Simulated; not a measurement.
Here is a calculation.

The input input.yaml:

```yaml
crystal:
  lattice:
    - [5.946, 0.0, 0.0]
    - [0.0, 5.946, 0.0]
    - [0.0, 0.0, 5.946]
  atoms:
    - { symbol: Os, position: [-0.002727, 0.503111, 0.498022] }
    - { symbol: Os, position: [0.495256, 0.501927, -0.002465] }
    - { symbol: Os, position: [0.495551, 0.002561, 0.503113] }
    - { symbol: Os, position: [-0.001682, -0.003481, 0.007394] }
    - { symbol: Se, position: [0.384032, 0.121681, 0.877015] }
    - { symbol: Se, position: [0.110022, 0.884877, 0.385579] }
    - { symbol: Se, position: [0.88536, 0.390482, 0.119165] }
    - { symbol: Se, position: [0.623254, 0.622847, 0.625192] }
    - { symbol: Se, position: [0.62284, 0.879243, 0.127156] }
    - { symbol: Se, position: [0.887673, 0.119443, 0.614505] }
    - { symbol: Se, position: [0.115077, 0.6101, 0.880125] }
    - { symbol: Se, position: [0.383767, 0.380309, 0.377794] }
hamiltonian:
  xc: pbe
  pseudopotentials: { kind: paw }
kpoints:
  mp_grid: { grid: [5, 5, 5] }
scf:
  occupations: { method: fermi_dirac, width: 0.05 }
output:
  forces: true
  stress: true
  eigenvalues: true
```

Potentials or basis: built-in PAW.

Command:

```bash
$ dft run input.yaml --threads 4 --pin off --max-ram 11264MiB --backend cpu --events-out ev --progress --plain --runs-dir out
```

Problem. Predict the pressure.

Solution. 5.8 GPa.

Problem. Predict the largest force.

Solution. 1.751 eV/Å.

Stress tensor (GPa, compression positive):
```
 5.26  0.07 -1.02
 0.07  5.41 -0.06
-1.02 -0.06  6.85
```

Caveat: odd divisions of the mesh miss points on the zone boundary, where band edges often lie, so the gap on the mesh can be too wide; spin-orbit coupling is left out, which moves the levels of the heavy elements.

The PBE single point behind this (12 atoms in its input) took 34 s (wall time) on 4 threads of Arm Neoverse V2, with a peak memory of 1.4 GiB. The host was shared with other jobs. The program was a development build.
